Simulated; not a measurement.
## LiPb (R-3m), a vibration from a frozen displacement

Computed with DFT PBEsol, scalar-relativistic, plane waves, PAW. Settings: plane waves to 420 eV, k-mesh 12×12×12 (Γ-centred), Gaussian smearing 0.15 eV. Spin–orbit coupling is left out, which matters for the heavy elements here. No spin polarisation. Energies are free energies at this smearing, counted from the undisturbed cell; pressure is positive in compression.

The starting cell (as given, not relaxed at this level; it stands at -0.8 GPa, and it needn't be the usual structure):

```
Li Pb
1.0
     2.49350    1.43962    2.06267
    -2.49350    1.43962    2.06267
     0.00000   -2.87925    2.06267
Li Pb
1 1
Direct
  0.50000 0.50000 0.50000
  0.00000 0.00000 0.00000
```

Every Pb atom is moved by x along the Cartesian unit vector (0.577, 0.577, 0.577); the cell and all other atoms stay fixed. The cell's volume is 44.43 Å³; the moved atoms weigh 207.200 u together and the others 6.940 u. Some rows repeat others by symmetry and weren't run.

```csv
x (Å),ΔE (meV/cell),total force on the moved atoms along the move (eV/Å),pressure (GPa)
-0.2000,30.48,0.3037,-0.5422
-0.1750,23.35,0.2662,-0.5937
-0.1500,17.17,0.2285,-0.6384
-0.1250,11.93,0.1906,-0.6763
-0.1000,7.64,0.1526,-0.7074
-0.0750,4.30,0.1145,-0.7315
-0.0500,1.91,0.0763,-0.7488
-0.0250,0.48,0.0381,-0.7592
0.0000,0.00,0.0000,-0.7626
0.0250,0.48,-0.0381,-0.7592
0.0500,1.91,-0.0763,-0.7488
0.0750,4.30,-0.1145,-0.7315
0.1000,7.64,-0.1526,-0.7074
0.1250,11.93,-0.1906,-0.6763
0.1500,17.17,-0.2285,-0.6384
0.1750,23.35,-0.2662,-0.5937
0.2000,30.48,-0.3037,-0.5422
```

What frequency belongs to this motion?

The force constant is k = −dF/dx = 1.524 eV/Å², from the parabola through x = -0.0250, 0 and 0.0250. In every cell the moved atoms swing against the rest, so the mass is μ = m₁m₂/(m₁ + m₂) = 6.715 u, and ν̃ = 521.5 cm⁻¹ × √(|k|/μ) = 248 cm⁻¹. The pattern needn't be a normal mode: ν̃² is then a weighted mean of the squared nonzero frequencies at the zone centre of this cell, so it lies between the lowest and the highest of them.

How far does the harmonic law reach?

At x = -0.200 Å, kx²/2 = 30.48 meV against the computed 30.48 meV (-0.0 %): the well is still close to harmonic there.

In a metal these slopes depend on the k mesh and the smearing.

Time and hardware: 9 of the runs behind this (PBEsol single point; inputs of 2 atoms) needed 6.1 to 65 s of wall time each (median 46 s), on one thread of Arm Neoverse V1. Launch command: `dft run input.yaml --threads 1 --pin off --max-ram 2560MiB --backend cpu --events-out ev --progress --plain --runs-dir out`. The hosts were shared with other jobs. The program was a development build.
